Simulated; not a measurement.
**Relaxation of MnN**

Theory: DFT PBEsol, scalar-relativistic, plane waves, PAW. (420 eV cutoff, 14×14×10 k-mesh, Gaussian smearing of 0.10 eV, no spin polarisation)

What was changed: uniaxial strain along c, with a, b and atoms relaxed: -3.0 %.

Input:

```yaml
crystal:
  lattice:
    - [2.1169335106, 2.1169335106, 0.0]
    - [-2.1169335106, 2.1169335106, 0.0]
    - [0.0, 0.0, 4.0762789186]
  atoms:
    - { symbol: Mn, position: [0.0, 0.0, 0.0] }
    - { symbol: Mn, position: [0.5, 0.5, 0.5] }
    - { symbol: "N", position: [0.5, 0.0, 0.75] }
    - { symbol: "N", position: [0.0, 0.5, 0.25] }
basis:
  ecutwfc: 420
kpoints:
  mp_grid: { grid: [14, 14, 10] }
hamiltonian:
  xc: pbesol
scf:
  occupations: { method: gaussian, width: 0.1 }
output:
  forces: true
  stress: true
  eigenvalues: true
relax:
  adjacent_minimum: "off"
  f_tol: 0.008
  max_steps: 40
  cell: { stress_tol: 0.05, fix: [c, angles] }
```

F is the free energy. Steps run on the plane waves of an earlier cell, but the last one, and at times one on the way, on a freshly chosen basis, so a repeated geometry can differ a little in energy. The held parts of the cell keep their stress, so P needn't end at zero.

Steps:

```tsv
step	F − F(1) (eV)	largest force component (eV/Å)	V (Å³/atom)	P (GPa)
1	0.0000	0.000	9.134	4.58
2	-0.0022	0.000	9.180	2.95
3	-0.0026	0.000	9.223	1.46
4	-0.0038	0.000	9.223	1.52
5	-0.0038	0.000	9.226	1.43
6	-0.0038	0.000	9.226	1.43
```

Relaxed structure:

```cif
data_structure
_symmetry_space_group_name_H-M 'P 1'
_symmetry_Int_Tables_number 1
_cell_length_a 3.0088
_cell_length_b 3.0088
_cell_length_c 4.0763
_cell_angle_alpha 90.000
_cell_angle_beta 90.000
_cell_angle_gamma 90.000
_cell_volume 36.90
loop_
_atom_site_label
_atom_site_type_symbol
_atom_site_fract_x
_atom_site_fract_y
_atom_site_fract_z
_atom_site_occupancy
Mn1 Mn 0.00000 0.00000 0.00000 1
Mn2 Mn 0.50000 0.50000 0.50000 1
N1 N 0.50000 0.00000 0.75000 1
N2 N 0.00000 0.50000 0.25000 1
```

Symmetry: I-4m2, No. 119, tetragonal system. Conventional cell: a = 3.009 Å, b = 3.009 Å, c = 4.076 Å, α = 90.00°, β = 90.00°, γ = 90.00°. Mn (site symmetry -4m2) has 4 N at 1.82 Å as nearest neighbours. N (site symmetry -4m2) has 4 Mn at 1.82 Å as nearest neighbours.

The run converged. The run took about 100 core-seconds.